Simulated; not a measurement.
The system is TiZn3.

```
Zn Ti
1.0
     3.88083    0.00000    0.00000
     0.00000    3.88083    0.00000
     0.00000    0.00000    3.88083
Zn Ti
3 1
Direct
  0.50000 0.00000 0.50000
  0.50000 0.50000 0.00000
  0.00000 0.50000 0.50000
  0.00000 0.00000 0.00000
```

The cell comes from a database or a generator and needn't be the stable form of this composition.

| Property | Result |
| --- | --- |
| Program | unnamed code |
| Task | relaxation of cell and atoms |
| Functional | PBE |
| Potentials or basis | built-in PAW |
| Cutoff | 420 eV (not typed: the program's choice for these potentials) |
| k mesh | 5 × 5 × 5 |
| Occupations | fermi-dirac, width 0.05 eV |
| Spin | no spin polarisation |

At the start: volume 14.61 Å³/atom.

Where does the relaxation end?

It ends after 4 steps and the volume is 15.08 Å³/atom (+3.2 %); space group Pm-3m (No. 221, to 0.05 Å).

The path:
| step | energy change (eV) | largest force (eV/Å) | volume (Å³) |
| --- | --- | --- | --- |
| 1 | 0.0000 | 0.0000 | 58.45 |
| 2 | -0.0185 | 0.0000 | 60.30 |
| 3 | -0.0185 | 0.0000 | 60.33 |
| 4 | -0.0195 | 0.0000 | 60.33 |

Final structure:
```yaml
crystal:
  lattice:
    - [3.92208, 0.00000, 0.00000]
    - [0.00000, 3.92208, 0.00000]
    - [0.00000, 0.00000, 3.92208]
  atoms:
    - { symbol: Zn, position: [0.50000, 0.00000, 0.50000] }
    - { symbol: Zn, position: [0.50000, 0.50000, 0.00000] }
    - { symbol: Zn, position: [0.00000, 0.50000, 0.50000] }
    - { symbol: Ti, position: [0.00000, 0.00000, 0.00000] }
```

Caveat: the plane-wave basis is chosen anew once the cell has moved, so the energies of steps on either side of that aren't comparable.

The PBE cell relaxation behind this (4 atoms in its input) took 3.2 s of wall time on 2 threads of Arm Neoverse V2, with a peak memory of 0.33 GiB. Launch command: `dft run input.yaml --threads 2 --pin off --max-ram 5632MiB --backend cpu --events-out ev --progress --plain --runs-dir out`. The host was shared, so the time is rough. The program was a development build.
